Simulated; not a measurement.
**NbRu3 under changes of volume**

One of the cells (15.028 Å³/atom); the others are scaled copies at fixed shape and fractional positions:

```
Ru Nb
1.0
     2.77506    0.00000    0.00000
    -1.38753    2.40327    0.00000
     0.00000    0.00000    9.01327
Ru Nb
3 1
Direct
  0.33333 0.66667 0.23509
  0.33333 0.66667 0.76491
  0.00000 0.00000 0.00000
  0.00000 0.00000 0.50000
```

The cell comes from a database or a generator and needn't be the stable form of this composition.

| Quantity | Value |
| --- | --- |
| Program | unnamed code |
| Functional | r2SCAN |
| Potentials or basis | built-in PAW |
| Cutoff | 500 eV (not typed: the program's choice for these potentials) |
| k mesh | 11 × 11 × 3 |
| Occupations | fermi-dirac, width 0.05 eV |
| Spin | no spin polarisation |

```csv
volume (Å³/atom),energy over the lowest point (meV/atom),pressure (GPa),largest force (eV/Å)
14.126,11.05,9.3,0.069
14.427,0.00,2.8,0.157
14.727,?,?,?
15.028,11.20,-8.2,0.304
15.328,31.07,-12.8,0.365
15.629,59.05,-16.8,0.419
15.930,94.25,-20.5,0.465
```

Q: What does the run at 14.727 Å³/atom give?

A: Energy over the lowest point 0.48 meV/atom; pressure -3.0 GPa; largest force 0.235 eV/Å.

Worked out: A Birch-Murnaghan fit of order 3 (a polynomial in V^(-2/3)) to the other rows has its minimum at 14.56 Å³/atom with B0 = V·E''(V) = 282 GPa and B' = 4.7 at fixed shape and positions, which overstates the stiffness. It gives 0.47 meV/atom at 14.727 Å³/atom, against the run's 0.48, and -dE/dV = -3.1 GPa, against -3.0.

Energies are extrapolated to zero smearing.

Caveats: the PAW data sets come from PBE, with cores solved anew for the run's functional, which leaves a small shift of forces and pressure.

Time and hardware: 7 timed runs behind this (r2SCAN single point; inputs of 4 atoms) needed 9 to 13 s of wall time each (median 9.2 s), on 2 threads of Arm Neoverse V1. Launch command: `dft run input.yaml --threads 2 --pin off --max-ram 5632MiB --backend cpu --events-out ev --progress --plain --runs-dir out`. The hosts were shared, so the times are rough. The program was a development build.
